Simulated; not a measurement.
Hf3Ge:

```
Hf Ge
1.0
    -2.09397    2.09397    4.63807
     2.09397   -2.09397    4.63807
     2.09397    2.09397   -4.63807
Hf Ge
3 1
Direct
  0.50000 0.50000 0.00000
  0.25000 0.75000 0.50000
  0.75000 0.25000 0.50000
  0.00000 0.00000 0.00000
```

The cell comes from a database or a generator and needn't be the stable form of this composition.

| Property | Result |
| --- | --- |
| Program | unnamed code |
| Task | single point |
| Functional | PBEsol |
| Potentials or basis | built-in PAW |
| Cutoff | 420 eV (not typed: the program's choice for these potentials) |
| k mesh | 9 × 9 × 9 |
| Occupations | fermi-dirac, width 0.05 eV |
| Spin | no spin polarisation |

On this cell: pressure -4.6 GPa; largest force under 0.003 eV/Å; band gap on the k mesh none (metal or under the smearing width).

The same run follows on a disturbed copy (atoms moved at random, drawn with an rms of 0.05 Å):

```xyz
4
Lattice="-2.0940 2.0940 4.6381 2.0940 -2.0940 4.6381 2.0940 2.0940 -4.6381" Properties=species:S:1:pos:R:3 pbc="T T T"
Hf   -0.0314    0.0225    4.6525
Hf    2.1045    0.0050    2.3189
Hf   -0.0345    2.0623    2.2944
Ge    0.0030   -0.0092   -0.1055
```

Q: What does the disturbed cell give?

A: The energy (extrapolated to zero smearing) moves by +10.9 meV/atom; pressure -4.4 GPa; largest force 0.556 eV/Å; band gap on the k mesh none (metal or under the smearing width).

Forces on the atoms (eV/Å):
```
Hf   0.218 -0.275 -0.265
Hf  -0.443 -0.252 -0.107
Hf   0.388  0.398  0.031
Ge  -0.163  0.130  0.341
```

Stress tensor (GPa, compression positive):
```
-4.30  0.04  0.22
 0.04 -4.79 -0.20
 0.22 -0.20 -4.14
```

Caveats: the PAW data sets come from PBE, with cores solved anew for the run's functional, which leaves a small shift of forces and pressure.

Of two timed runs behind this (PBEsol single point; inputs of 4 atoms), the shorter took 12 s of wall time and the longer 1.7 min, on one thread of Intel Xeon at 2.3 GHz. Launch command: `dft run input.yaml --threads 1 --pin off --max-ram 3584MiB --backend cpu --events-out ev --progress --plain --runs-dir out`. The hosts were shared, and the program was a development build.
